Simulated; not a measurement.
# ZnSe (F-43m), a vibration from a frozen displacement

All numbers below come from an electronic-structure code, DFT LDA, scalar-relativistic, plane waves, PAW. Cutoff 420 eV, Γ-centred 8×8×8 k-points, Gaussian smearing of 0.05 eV. No spin polarisation. Energies are free energies at this smearing, counted from the undisturbed cell; pressure is positive in compression.

Zero of the scan (as given, not relaxed at this level; it stands at -3.4 GPa):

```xyz
2
Lattice="0.0000 2.8338 2.8338 2.8338 0.0000 2.8338 2.8338 2.8338 0.0000" Properties=species:S:1:pos:R:3 pbc="T T T"
Zn    0.0000    0.0000    0.0000
Se    4.2507    4.2507    4.2507
```

Every Se atom is moved by x along the Cartesian unit vector (0.000, -0.707, -0.707); the cell and all other atoms stay fixed. The cell's volume is 45.51 Å³; the moved atoms weigh 78.971 u together and the others 65.380 u. Some rows repeat others by symmetry and weren't run.

| x (Å) | ΔE (meV/cell) | total force on the moved atoms along the move (eV/Å) | pressure (GPa) |
| --- | --- | --- | --- |
| -0.3000 | 248.80 | 1.7608 | -0.9312 |
| -0.2625 | 187.73 | 1.4989 | -1.5251 |
| -0.2250 | 136.17 | 1.2537 | -2.0317 |
| -0.1875 | 93.52 | 1.0228 | -2.4545 |
| -0.1500 | 59.31 | 0.8037 | -2.7965 |
| -0.1125 | 33.12 | 0.5943 | -3.0598 |
| -0.0750 | 14.65 | 0.3922 | -3.2466 |
| -0.0375 | 3.65 | 0.1949 | -3.3581 |
| 0.0000 | 0.00 | 0.0000 | -3.3952 |
| 0.0375 | 3.65 | -0.1949 | -3.3581 |
| 0.0750 | 14.65 | -0.3922 | -3.2466 |
| 0.1125 | 33.12 | -0.5943 | -3.0598 |
| 0.1500 | 59.31 | -0.8037 | -2.7965 |
| 0.1875 | 93.52 | -1.0228 | -2.4545 |
| 0.2250 | 136.17 | -1.2537 | -2.0317 |
| 0.2625 | 187.73 | -1.4989 | -1.5251 |
| 0.3000 | 248.80 | -1.7608 | -0.9312 |

What frequency belongs to this motion?

The force constant is k = −dF/dx = 5.197 eV/Å², from the parabola through x = -0.0375, 0 and 0.0375. In every cell the moved atoms swing against the rest, so the mass is μ = m₁m₂/(m₁ + m₂) = 35.768 u, and ν̃ = 521.5 cm⁻¹ × √(|k|/μ) = 199 cm⁻¹, at this cell's pressure of -3.4 GPa. To first order in x, and within 1 %, the force on every atom lies along the move and, within each of the two groups, in proportion to the atom's mass, so this is itself a mode at the zone centre of this cell, taken without macroscopic field (the transverse frequency in a polar insulator).

How far does the harmonic law reach?

At x = -0.300 Å, kx²/2 = 233.85 meV against the computed 248.80 meV (+6.4 %): the well is still close to harmonic there.

The pressure changes with x². What does that say about the frequency under compression?

With E = k(V)x²/2, k ∝ V^(−2γ) and x scaling with the cell as V^(1/3), P − P0 = −∂E/∂V = (2γ − 2/3) ΔE/V. At x = 0.0750 Å, V(P − P0) = 45.51 × 0.14860 / 160.2 eV = 42.21 meV and ΔE = 14.65 meV, so γ = 1/3 + V(P − P0)/(2ΔE) = 1.77. This is the Grüneisen parameter of the motion under uniform scaling of the cell: shrinking the cell evenly by 1 % in volume raises the frequency by about 1.77 %.

Cost: 9 runs of about 1.5 core-minutes in all, on Arm Neoverse V2 (shared hosts).